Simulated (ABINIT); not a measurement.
Here is an ABINIT 10.8.3 (patched build) calculation.

File run.abi:

```
pp_dirpath "./"
pseudos "Sc.GGA_PBE-JTH.xml, B.GGA_PBE-JTH.xml"

acell 5.9075949901 5.9075949988 6.5962833207
rprim
     1.0000000000     0.0000000000     0.0000000000
    -0.4999999993     0.8660254042     0.0000000000
     0.0000000000     0.0000000000     1.0000000000
ntypat 2
znucl 21 5
natom 3
typat 1 2 2
xred
     0.0000000000     0.0000000000     0.0000000000
     0.6666666700     0.3333333300     0.5000000000
     0.3333333300     0.6666666700     0.5000000000
chkprim 0
chksymtnons 0
tolsym 1.0e-6

ecut 15.0
pawecutdg 30.0
pawxcdev 0

kptopt 1
ngkpt 8 8 6
nshiftk 1
shiftk 0.0 0.0 0.0

ixc -116133

nband 13
occopt 3
tsmear 0.05 eV

nstep 100
tolvrs 1.0e-9

iomode 3
prtwf 0
prteig 0
prtebands 0
prtden 1
prtvha 1
prtvclmb 1
prtpot 1
```

Potentials or basis: JTH PAW PBE v2.0.

Run with:

```console
$ abinit run.abi > log 2>&1
```

(1) Predict the band gap on the k mesh.

(2) What does it give for the pressure?

Answers

(1) none (metal or under the smearing width).

(2) -0.2 GPa.

Caveat: the PAW data sets were made with another functional, which shifts forces and pressure a little; the atomic spheres overlap.

Run time: the PBEsol single point behind this (3 atoms in its input) took 18 s of wall time on one thread of Arm Neoverse V1. The host was shared with other jobs, which can slow a run.
